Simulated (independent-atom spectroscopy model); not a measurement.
**Neutron scattering length density of ZrGa₂**

Material: ZrGa₂, density 7.216 g/cm³ (from a cell in the Crystallography Open Database). Calculated from tabulated bound coherent scattering lengths (real part) and cross sections, with absorption scaled as 1/v; nuclear scattering only.

Input settings:

```yaml
task: "neutron"
elements: ["Zr", "Ga"]
counts: [1, 2]
density: 7.216   # g/cm^3
wavelength: 0.5   # A
hydrogen: "none present"
```

Wavelength 0.5 Å.

```
Scattering length density                                : 4.10 × 10⁻⁶ Å⁻²
Critical q                                               : 0.0143 Å⁻¹
Absorption coefficient                                   : 0.0298 cm⁻¹
Incoherent coefficient                                   : 0.00641 cm⁻¹
N × coherent cross section (no crystal structure)        : 0.373 cm⁻¹
1/e length, absorption and incoherent                    : 276 mm
X-ray scattering length density at Cu Kα (rₑNΣf₁, Henke) : 52.7 × 10⁻⁶ Å⁻²
```
